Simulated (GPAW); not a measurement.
# GdAlO3 (Pm-3m) in GPAW: a series of runs

The runs below take GdAlO3 through equation of state, band structure, with vdW-DF2, PBE, PBE+U, optPBE-vdW.

Everything below comes from runs of GPAW 26.7.0. Logs are shortened: lines on timing, memory, paths and dates and some standing lists are left out, and cuts for length are marked. The log counts tension as positive stress, the text compression.

### 1 The crystal as given

The structure is cubic, space group Pm-3m (No. 221). Conventional cell: a = 3.735 Å, b = 3.735 Å, c = 3.735 Å, α = 90.00°, β = 90.00°, γ = 90.00°. Gd (site symmetry m-3m) has 12 O at 2.64 Å as nearest neighbours. Al (site symmetry m-3m) has 6 O at 1.87 Å as nearest neighbours. O (site symmetry 4/mmm) has 2 Al at 1.87 Å as nearest neighbours.

The cell comes from a database or a generator and needn't be the stable form of this composition.

### 2 Equation of state, vdW-DF2, collinear spin, ferromagnetic start

The input, run.py:

```python
from ase.eos import EquationOfState
from ase.io import Trajectory, read
from ase.units import GPa
from gpaw import GPAW, PW

atoms = read('GdAlO3.cif')
atoms.set_initial_magnetic_moments([7.0, 0.0, 0.0, 0.0, 0.0])

traj = Trajectory('eos.traj', 'w')
volumes, energies = [], []
for x in [0.94, 0.96, 0.98, 1.0, 1.02, 1.04, 1.06]:
    a = atoms.copy()
    a.set_cell(atoms.cell * x**(1 / 3), scale_atoms=True)
    calc = GPAW(mode=PW(800),
                xc={'name': 'vdW-DF2', 'backend': 'libvdwxc'},
                kpts={'size': (5, 5, 5), 'gamma': True},
                occupations={'name': 'fermi-dirac', 'width': 0.05},
                nbands=38,
                convergence={'density': 1e-05, 'energy': 1e-05},
                maxiter=150,
                txt=f'eos-{x:.2f}.txt')
    a.calc = calc
    energies.append(a.get_potential_energy(force_consistent=True))
    volumes.append(a.get_volume())
    calc.write(f'eos-{x:.2f}.gpw')
    traj.write(a)
    print(f'{x:.2f} {volumes[-1]:10.4f} A^3 {energies[-1]:14.6f} eV', flush=True)

v0, e0, B = EquationOfState(volumes, energies, eos='birchmurnaghan').fit()
print(f'V0 = {v0:.4f} A^3, E0 = {e0:.6f} eV, B0 = {B / GPa:.2f} GPa')
```

The input, GdAlO3.cif:

```cif
data_GdAlO3
_cell_length_a 3.73532800
_cell_length_b 3.73532800
_cell_length_c 3.73532800
_cell_angle_alpha 90.00000000
_cell_angle_beta 90.00000000
_cell_angle_gamma 90.00000000
_space_group_name_H-M_alt 'P1'
_space_group_name_Hall 'P 1'
_space_group_IT_number 1
loop_
_space_group_symop_operation_xyz
'x,y,z'
loop_
_atom_site_label
_atom_site_type_symbol
_atom_site_symmetry_multiplicity
_atom_site_Wyckoff_symbol
_atom_site_fract_x
_atom_site_fract_y
_atom_site_fract_z
_atom_site_occupancy
Gd1 Gd 1 a 0.0000000000 0.0000000000 0.0000000000 1
Al1 Al 1 a 0.5000000000 0.5000000000 0.5000000000 1
O1 O 1 a 0.5000000000 0.5000000000 0.0000000000 1
O2 O 1 a 0.5000000000 0.0000000000 0.5000000000 1
O3 O 1 a 0.0000000000 0.5000000000 0.5000000000 1
```

Potentials or basis: GPAW PAW data sets (gpaw-data 1.2.1), pw.

On the command line:

```bash
$ OMP_NUM_THREADS=1 python run.py
```

The program printed:

```text
__  _  _
 | _ |_)|_||  |
 |__||  | ||/\| - 26.7.0

Input parameters:
  mode=PW(ecut=800.0),
  convergence={'density': 1e-05, 'energy': 1e-05},
  kpts=MonkhorstPack(size=(5, 5, 5), gamma=True),
  maxiter=150,
  nbands=38,
  occupations=Occupations(name='fermi-dirac', width=0.05),
  xc=XC(name='vdW-DF2', backend='libvdwxc')

Diagonalizing LCAO Hamiltonian
Converting LCAO to pw mode
   .--------.
  /|        |
 * |        |
 |O|   Al   |
 | |  O     |
 | .--------.
 |/    O   /
 Gd-------*

Atoms  # Å, Bohr magnetons
|   | symbol |        x |        y |        z |    initial magnetic moments |
|---|--------|----------|----------|----------|-----------------------------|
| 0 |     Gd | 0.000000 | 0.000000 | 0.000000 | ( 0.0000,  0.0000,  7.0000) |
| 1 |     Al | 1.842422 | 1.842422 | 1.842422 | ( 0.0000,  0.0000,  0.0000) |
| 2 |      O | 1.842422 | 1.842422 | 0.000000 | ( 0.0000,  0.0000,  0.0000) |
| 3 |      O | 1.842422 | 0.000000 | 1.842422 | ( 0.0000,  0.0000,  0.0000) |
| 4 |      O | 0.000000 | 1.842422 | 1.842422 | ( 0.0000,  0.0000,  0.0000) |

Unit cell  # Å
| periodic |        x |        y |        z |  lengths |    angles |
|----------|----------|----------|----------|----------|-----------|
|      yes | 3.684844 | 0.000000 | 0.000000 | 3.684844 | 90.000000 |
|      yes | 0.000000 | 3.684844 | 0.000000 | 3.684844 | 90.000000 |
|      yes | 0.000000 | 0.000000 | 3.684844 | 3.684844 | 90.000000 |

Number of symmetries: 48
Symmetry operations  # r_c * U_cc + t_c -> r_c
|    | kind |            matrix            |
|----|------|------------------------------|
|  0 |  E   |  1, 0, 0,  0, 1, 0,  0, 0, 1 |
|  1 |  σ   |  1, 0, 0,  0, 1, 0,  0, 0,-1 |
|  2 |  σ   |  1, 0, 0,  0, 0, 1,  0, 1, 0 |
|  3 |  C4  |  1, 0, 0,  0, 0, 1,  0,-1, 0 |
|  4 |  C4  |  1, 0, 0,  0, 0,-1,  0, 1, 0 |
|  5 |  σ   |  1, 0, 0,  0, 0,-1,  0,-1, 0 |
|  6 |  σ   |  1, 0, 0,  0,-1, 0,  0, 0, 1 |
|  7 |  C2  |  1, 0, 0,  0,-1, 0,  0, 0,-1 |
|  8 |  σ   |  0, 1, 0,  1, 0, 0,  0, 0, 1 |
|  9 |  C2  |  0, 1, 0,  1, 0, 0,  0, 0,-1 |
| 10 |  C3  |  0, 1, 0,  0, 0, 1,  1, 0, 0 |
| 11 |  S6  |  0, 1, 0,  0, 0, 1, -1, 0, 0 |
| 12 |  S6  |  0, 1, 0,  0, 0,-1,  1, 0, 0 |
| 13 |  C3  |  0, 1, 0,  0, 0,-1, -1, 0, 0 |
| 14 |  C4  |  0, 1, 0, -1, 0, 0,  0, 0, 1 |
| 15 |  S4  |  0, 1, 0, -1, 0, 0,  0, 0,-1 |
| 16 |  C3  |  0, 0, 1,  1, 0, 0,  0, 1, 0 |
| 17 |  S6  |  0, 0, 1,  1, 0, 0,  0,-1, 0 |
| 18 |  σ   |  0, 0, 1,  0, 1, 0,  1, 0, 0 |
| 19 |  C4  |  0, 0, 1,  0, 1, 0, -1, 0, 0 |
| 20 |  C2  |  0, 0, 1,  0,-1, 0,  1, 0, 0 |
| 21 |  S4  |  0, 0, 1,  0,-1, 0, -1, 0, 0 |
| 22 |  S6  |  0, 0, 1, -1, 0, 0,  0, 1, 0 |
| 23 |  C3  |  0, 0, 1, -1, 0, 0,  0,-1, 0 |
| 24 |  S6  |  0, 0,-1,  1, 0, 0,  0, 1, 0 |
| 25 |  C3  |  0, 0,-1,  1, 0, 0,  0,-1, 0 |
| 26 |  C4  |  0, 0,-1,  0, 1, 0,  1, 0, 0 |
| 27 |  σ   |  0, 0,-1,  0, 1, 0, -1, 0, 0 |
| 28 |  S4  |  0, 0,-1,  0,-1, 0,  1, 0, 0 |
[... 149 lines left out ...]
  Pratt-step length: 0.05
  Maximum mixing coefficient: 0.75
  Old densities: 10
  SVD Regularization: 0.005
  Good broyden scale: 1.0
  Trust region scale: 1.0
  Backstep threshold: 4.0
  History deletion threshold: 6.0
  Fourier metric: weight=20.0, sigma=0.015

occupation numbers:
  Fermi-Dirac:
    width: 0.0500  # eV

poisson solver:
  ecut: 6400.0  # eV

xc functional:
  name: vdW-DF2 with libvdwxc
  Mode: serial
  Semilocal: GGA_X_RPW86+LDA_C_PW with 2 nearest neighbor stencil
  Local blocksize: 50 x 50 x 50
  PAW datasets: PBE

convergence criteria:
- Maximum integral of absolute [dens]ity change: 1e-05 electrons / valence electron
- Maximum [total energy] change in last 3 cyles: 1e-05 eV / valence electron
- Maximum integral of absolute [eigenst]ate change: 4e-08 eV^2 / valence electron
maximum number of iterations: 150

SCF iterations
|iter     | |      energy | eigst |  dens |  magmom |
|---------|-|-------------|-------|-------|---------|
|iter:   1| | -260.181366 | +0.42 |       |  +6.9950|
|iter:   2| | -254.777417 | -1.14 | -0.71 |  +6.9683|
|iter:   3| | -249.122073 | -1.03 | -0.84 |  +7.0127|
|iter:   4| | -246.221689 | -1.04 | -0.99 |  +7.0589|
|iter:   5| | -246.120962 | -2.46 | -1.31 |  +7.0604|
|iter:   6| | -246.081703 | -2.10 | -1.38 |  +7.0439|
|iter:   7| | -246.118611 | -2.96 | -1.71 |  +7.0166|
|iter:   8| | -246.112857 | -3.25 | -1.98 |  +6.9795|
|iter:   9| | -246.114952 | -4.36 | -2.40 |  +6.9831|
|iter:  10| | -246.112797 | -4.03 | -2.54 |  +6.9871|
|iter:  11| | -246.112614 | -4.64 | -2.67 |  +6.9972|
|iter:  12| | -246.112664c| -5.71 | -3.22 |  +6.9994|
|iter:  13| | -246.112668c| -6.34 | -3.51 |  +7.0004|
|iter:  14| | -246.112668c| -7.73c| -4.17 |  +7.0001|
|iter:  15| | -246.112668c| -7.74c| -4.84 |  +7.0000|
|iter:  16| | -246.112668c| -8.84c| -5.54c|  +7.0000|

Converged in 16 steps
Energy contributions relative to reference atoms: (reference = -319427.554094)

Energy contributions:
  Kinetic:         110.401135
  Coulomb:         -98.470725
  Zero:             -0.590197
  External:          0.000000
  Xc:             -257.452880
  Entropy:          -0.000000
  Spinorbit:         0.000000
  ----------------------------
  Free energy:    -246.112668
  Extrapolated:   -246.112668

dipole moment: (-30.801202, -30.801202, -30.801202)  # |e|*Ang

Total magnetic moment: (0.000000, 0.000000, 6.999997)

Local magnetic moments
|        x |        y |         z |
|----------|----------|-----------|
| 0.000000 | 0.000000 |  6.827689 |  # Gd   0
| 0.000000 | 0.000000 | -0.000622 |  # Al   1
| 0.000000 | 0.000000 |  0.010843 |  # O    2
| 0.000000 | 0.000000 |  0.010843 |  # O    3
| 0.000000 | 0.000000 |  0.010843 |  # O    4

Fermi level: 10.616
Eigenvalues  # (at kpt = [0.000, 0.000, 0.000])
| band index |      eig [eV] | occ [0-1] |      eig [eV] | occ [0-1] |
|------------|---------------|-----------|---------------|-----------|
|          0 |       -33.696 |     1.000 |       -30.938 |     1.000 |
|        ... |               |           |               |           |
|         12 |         6.395 |     1.000 |         8.049 |     1.000 |
|         13 |         6.740 |     1.000 |         9.230 |     1.000 |
|         14 |         6.849 |     1.000 |         9.230 |     1.000 |
|         15 |         6.849 |     1.000 |         9.230 |     1.000 |
|         16 |         6.849 |     1.000 |        11.739 |     0.000 |
|         17 |         8.691 |     1.000 |        11.868 |     0.000 |
|         18 |         8.691 |     1.000 |        11.868 |     0.000 |
|         19 |         8.691 |     1.000 |        11.868 |     0.000 |
|         20 |         9.219 |     1.000 |        12.093 |     0.000 |
|         21 |         9.219 |     1.000 |        12.093 |     0.000 |
|         22 |         9.219 |     1.000 |        12.093 |     0.000 |
|         23 |        12.869 |     0.000 |        13.537 |     0.000 |
|         24 |        12.869 |     0.000 |        13.537 |     0.000 |
|         25 |        14.893 |     0.000 |        15.720 |     0.000 |
|         26 |        14.893 |     0.000 |        15.720 |     0.000 |
|        ... |               |           |               |           |
|         37 |        34.969 |     0.000 |        35.462 |     0.000 |

Gap: 1.925 eV
Transition (v -> c):
  (s=0, k=9, n=22, [0.40, 0.40, 0.40]) -> (s=1, k=4, n=16, [0.40, 0.00, 0.00])
Direct/indirect transitions are different
Direct gap: 1.959 eV
Transition at: (s=0->1, k=9, n=22, [0.40, 0.40, 0.40])
# Writing to eos-0.96.gpw (mode='')
```

It took 7.6 min on 1 thread of Arm Neoverse V1, shared host; peak memory 0.6 GiB.

Results:

* Equilibrium volume: 10.93 Å³/atom
* Bulk modulus: 186 GPa
* Pressure derivative of the bulk modulus: 4.7

Energy against volume, from the lowest point:
```tsv
volume (Å³/atom)	energy (meV/atom)
9.798	83.76
10.007	53.40
10.215	30.67
10.424	14.62
10.632	4.62
10.841	0.00
11.049	0.30
```

Caveat: one-centre terms of the f shell are cut off; the PAW data sets were made with another functional, which shifts forces and pressure a little; spin-orbit coupling is left out, which moves the levels of the heavy elements; without U or exact exchange the f levels are misplaced, which can shift volumes. The state reached can hang on the start; a lower one may exist.

### 3 Equation of state, PBE, collinear spin, ferromagnetic start

Changes to run.py since step 2:

```diff
@@ -1,3 +1,4 @@
+from ase import Atoms
 from ase.eos import EquationOfState
-from ase.io import Trajectory, read
+from ase.io import Trajectory
 from ase.units import GPa
@@ -5,3 +6,12 @@
 
-atoms = read('GdAlO3.cif')
+atoms = Atoms(['Gd', 'Al', 'O', 'O', 'O'],
+              cell=[[3.735328, 0.0, 0.0],
+                    [0.0, 3.735328, 0.0],
+                    [0.0, 0.0, 3.735328]],
+              scaled_positions=[[0.0, 0.0, 0.0],
+                                [0.5, 0.5, 0.5],
+                                [0.5, 0.5, 0.0],
+                                [0.5, 0.0, 0.5],
+                                [0.0, 0.5, 0.5]],
+              pbc=True)
 atoms.set_initial_magnetic_moments([7.0, 0.0, 0.0, 0.0, 0.0])
@@ -14,3 +24,3 @@
     calc = GPAW(mode=PW(800),
-                xc={'name': 'vdW-DF2', 'backend': 'libvdwxc'},
+                xc='PBE',
                 kpts={'size': (5, 5, 5), 'gamma': True},
@@ -24,5 +34,6 @@
     volumes.append(a.get_volume())
+    p = -a.get_stress()[:3].mean() / GPa
     calc.write(f'eos-{x:.2f}.gpw')
     traj.write(a)
-    print(f'{x:.2f} {volumes[-1]:10.4f} A^3 {energies[-1]:14.6f} eV', flush=True)
+    print(f'{x:.2f} {volumes[-1]:10.4f} A^3 {energies[-1]:14.6f} eV {p:9.3f} GPa', flush=True)
```

Potentials or basis: GPAW PAW data sets (gpaw-data 1.2.1), pw.

On the command line:

```bash
$ OMP_NUM_THREADS=1 python run.py
```

The program printed:

```text
__  _  _
 | _ |_)|_||  |
 |__||  | ||/\| - 26.7.0

Input parameters:
  mode=PW(ecut=800.0),
  convergence={'density': 1e-05, 'energy': 1e-05},
  kpts=MonkhorstPack(size=(5, 5, 5), gamma=True),
  maxiter=150,
  nbands=38,
  occupations=Occupations(name='fermi-dirac', width=0.05),
  xc=XC(name='PBE')

Diagonalizing LCAO Hamiltonian
Converting LCAO to pw mode
   .--------.
  /|        |
 * |        |
 |O|   Al   |
 | .--O-----.
 |/    O   /
 Gd-------*

Atoms  # Å, Bohr magnetons
|   | symbol |        x |        y |        z |    initial magnetic moments |
|---|--------|----------|----------|----------|-----------------------------|
| 0 |     Gd | 0.000000 | 0.000000 | 0.000000 | ( 0.0000,  0.0000,  7.0000) |
| 1 |     Al | 1.829538 | 1.829538 | 1.829538 | ( 0.0000,  0.0000,  0.0000) |
| 2 |      O | 1.829538 | 1.829538 | 0.000000 | ( 0.0000,  0.0000,  0.0000) |
| 3 |      O | 1.829538 | 0.000000 | 1.829538 | ( 0.0000,  0.0000,  0.0000) |
| 4 |      O | 0.000000 | 1.829538 | 1.829538 | ( 0.0000,  0.0000,  0.0000) |

Unit cell  # Å
| periodic |        x |        y |        z |  lengths |    angles |
|----------|----------|----------|----------|----------|-----------|
|      yes | 3.659075 | 0.000000 | 0.000000 | 3.659075 | 90.000000 |
|      yes | 0.000000 | 3.659075 | 0.000000 | 3.659075 | 90.000000 |
|      yes | 0.000000 | 0.000000 | 3.659075 | 3.659075 | 90.000000 |

Number of symmetries: 48
Symmetry operations  # r_c * U_cc + t_c -> r_c
|    | kind |            matrix            |
|----|------|------------------------------|
|  0 |  E   |  1, 0, 0,  0, 1, 0,  0, 0, 1 |
|  1 |  σ   |  1, 0, 0,  0, 1, 0,  0, 0,-1 |
|  2 |  σ   |  1, 0, 0,  0, 0, 1,  0, 1, 0 |
|  3 |  C4  |  1, 0, 0,  0, 0, 1,  0,-1, 0 |
|  4 |  C4  |  1, 0, 0,  0, 0,-1,  0, 1, 0 |
|  5 |  σ   |  1, 0, 0,  0, 0,-1,  0,-1, 0 |
|  6 |  σ   |  1, 0, 0,  0,-1, 0,  0, 0, 1 |
|  7 |  C2  |  1, 0, 0,  0,-1, 0,  0, 0,-1 |
|  8 |  σ   |  0, 1, 0,  1, 0, 0,  0, 0, 1 |
|  9 |  C2  |  0, 1, 0,  1, 0, 0,  0, 0,-1 |
| 10 |  C3  |  0, 1, 0,  0, 0, 1,  1, 0, 0 |
| 11 |  S6  |  0, 1, 0,  0, 0, 1, -1, 0, 0 |
| 12 |  S6  |  0, 1, 0,  0, 0,-1,  1, 0, 0 |
| 13 |  C3  |  0, 1, 0,  0, 0,-1, -1, 0, 0 |
| 14 |  C4  |  0, 1, 0, -1, 0, 0,  0, 0, 1 |
[... 192 lines left out ...]
|iter:   1| |  -60.896926 | +0.49 |       |  +6.9950|
|iter:   2| |  -55.436025 | -1.06 | -0.70 |  +6.9552|
|iter:   3| |  -51.578959 | -1.25 | -0.89 |  +6.9850|
|iter:   4| |  -48.874087 | -1.16 | -0.99 |  +7.0210|
|iter:   5| |  -48.626686 | -1.91 | -1.24 |  +7.0335|
|iter:   6| |  -48.666674 | -2.15 | -1.35 |  +7.0187|
|iter:   7| |  -48.698929 | -2.23 | -1.59 |  +7.0049|
|iter:   8| |  -48.671018 | -3.45 | -1.98 |  +6.9899|
|iter:   9| |  -48.670437 | -4.50 | -2.05 |  +6.9735|
|iter:  10| |  -48.666183 | -4.17 | -2.34 |  +6.9735|
|iter:  11| |  -48.666084 | -5.38 | -2.43 |  +6.9813|
|iter:  12| |  -48.664802 | -4.12 | -2.58 |  +6.9899|
|iter:  13| |  -48.664867 | -5.47 | -2.93 |  +6.9993|
|iter:  14| |  -48.664877c| -6.89 | -3.49 |  +7.0002|
|iter:  15| |  -48.664878c| -7.55c| -4.05 |  +7.0001|
|iter:  16| |  -48.664878c| -7.62c| -4.57 |  +7.0000|
|iter:  17| |  -48.664878c| -8.25c| -5.29c|  +7.0000|

Converged in 17 steps
Energy contributions relative to reference atoms: (reference = -319427.554094)

Energy contributions:
  Kinetic:          92.361244
  Coulomb:         -83.446835
  Zero:             -0.020502
  External:          0.000000
  Xc:              -57.558785
  Entropy:          -0.000000
  Spinorbit:         0.000000
  ----------------------------
  Free energy:     -48.664878
  Extrapolated:    -48.664878

dipole moment: (-30.631494, -30.631494, -30.631494)  # |e|*Ang

Total magnetic moment: (0.000000, 0.000000, 6.999996)

Local magnetic moments
|        x |        y |         z |
|----------|----------|-----------|
| 0.000000 | 0.000000 |  6.842441 |  # Gd   0
| 0.000000 | 0.000000 | -0.000447 |  # Al   1
| 0.000000 | 0.000000 |  0.005845 |  # O    2
| 0.000000 | 0.000000 |  0.005845 |  # O    3
| 0.000000 | 0.000000 |  0.005845 |  # O    4

Fermi level: 11.052
Eigenvalues  # (at kpt = [0.000, 0.000, 0.000])
| band index |      eig [eV] | occ [0-1] |      eig [eV] | occ [0-1] |
|------------|---------------|-----------|---------------|-----------|
|          0 |       -33.576 |     1.000 |       -30.500 |     1.000 |
|        ... |               |           |               |           |
|         12 |         6.758 |     1.000 |         8.252 |     1.000 |
|         13 |         7.180 |     1.000 |         9.531 |     1.000 |
|         14 |         7.288 |     1.000 |         9.531 |     1.000 |
|         15 |         7.288 |     1.000 |         9.531 |     1.000 |
|         16 |         7.288 |     1.000 |        12.411 |     0.000 |
|         17 |         8.982 |     1.000 |        12.556 |     0.000 |
|         18 |         8.982 |     1.000 |        12.556 |     0.000 |
|         19 |         8.982 |     1.000 |        12.556 |     0.000 |
|         20 |         9.523 |     1.000 |        12.778 |     0.000 |
|         21 |         9.523 |     1.000 |        12.778 |     0.000 |
|         22 |         9.523 |     1.000 |        12.778 |     0.000 |
|         23 |        12.927 |     0.000 |        13.627 |     0.000 |
|         24 |        12.927 |     0.000 |        13.627 |     0.000 |
|         25 |        15.004 |     0.000 |        15.852 |     0.000 |
|         26 |        15.004 |     0.000 |        15.852 |     0.000 |
|        ... |               |           |               |           |
|         37 |        35.273 |     0.000 |        35.545 |     0.000 |

Gap: 2.270 eV
Transition (v -> c):
  (s=0, k=9, n=22, [0.40, 0.40, 0.40]) -> (s=1, k=4, n=16, [0.40, 0.00, 0.00])
Direct/indirect transitions are different
Direct gap: 2.314 eV
Transition at: (s=0->1, k=9, n=22, [0.40, 0.40, 0.40])

Stress tensor  # eV/Ang^3
|         x |         y |         z |
|-----------|-----------|-----------|
| -0.101146 |  0.000000 |  0.000000 |
|  0.000000 | -0.101146 |  0.000000 |
|  0.000000 |  0.000000 | -0.101146 |

# Writing to eos-0.94.gpw (mode='')
```

stdout:

```text
0.94    48.9907 A^3     -48.664878 eV    16.205 GPa
0.96    50.0331 A^3     -48.753907 eV    10.825 GPa
0.98    51.0755 A^3     -48.809632 eV     5.983 GPa
1.00    52.1178 A^3     -48.835384 eV     1.615 GPa
1.02    53.1602 A^3     -48.833980 eV    -2.321 GPa
1.04    54.2025 A^3     -48.808544 eV    -5.863 GPa
1.06    55.2449 A^3     -48.761033 eV    -9.058 GPa
V0 = 52.5826 A^3, E0 = -48.837935 eV, B0 = 199.47 GPa
```

It took 7.8 min on 1 thread of Arm Neoverse V1, shared host; peak memory 0.51 GiB.

What came out:

* Equilibrium volume: 10.52 Å³/atom
* Bulk modulus: 199 GPa
* Pressure derivative of the bulk modulus: 4.3

Energy against volume, from the lowest point:
| volume (Å³/atom) | energy (meV/atom) |
| --- | --- |
| 9.798 | 34.10 |
| 10.007 | 16.30 |
| 10.215 | 5.15 |
| 10.424 | 0.00 |
| 10.632 | 0.28 |
| 10.841 | 5.37 |
| 11.049 | 14.87 |

Caveat: one-centre terms of the f shell are cut off; spin-orbit coupling is left out, which moves the levels of the heavy elements; without U or exact exchange the f levels are misplaced, which can shift volumes.

(Part 1 of 2 ends here.)
